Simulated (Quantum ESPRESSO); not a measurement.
Zr in Quantum ESPRESSO: the effect of functional

Zr:

```
Zr
1.0
    -1.81000    1.81000    1.81000
     1.81000   -1.81000    1.81000
     1.81000    1.81000   -1.81000
Zr
1
Direct
  0.00000 0.00000 0.00000
```

This isn't the form of Zr at room conditions, which is hcp.

Alike in all runs:

* Program: Quantum ESPRESSO 7.5
* Task: phonons
* Cutoff: 612 eV
* Density cutoff: 4898 eV
* k mesh: 8 × 8 × 8
* Occupations: cold, width 0.2 eV
* Spin: no spin polarisation

Each run relaxes the cell or the atoms first.

Q: One run gave: relaxed volume 23.50 Å³/atom. Which functional did it use?
A. RPBE
B. LDA
C. PBEsol
D. AM05
E. vdW-DF-cx

A: A.

```tsv
functional	potentials or basis	relaxed volume (Å³/atom)
LDA	GBRV 1.5 LDA	21.27
PBE	GBRV 1.5 PBE	22.92
PBEsol	GBRV 1.5 PBEsol	21.96
RPBE	GBRV 1.5 PBE	23.50
AM05	GBRV 1.5 PBE	22.04
WC	GBRV 1.5 PBE	22.04
vdW-DF-cx	GBRV 1.5 PBE	22.01
```

Caveats: the mesh is thin for the phonons of a metal; some modes are imaginary (some runs); the potentials were made for another functional, which shifts forces and pressure (some runs).

Wall-clock times: WC phonon run, 67 s; RPBE phonon run, 68 s; PBE phonon run, 69 s; LDA phonon run, 69 s; PBEsol phonon run, 70 s; AM05 phonon run, 72 s; vdW-DF-cx phonon run, 5.4 min. They ran on one thread of Arm Neoverse V1. Each time covers all that its run computed. The hosts were shared with other jobs.
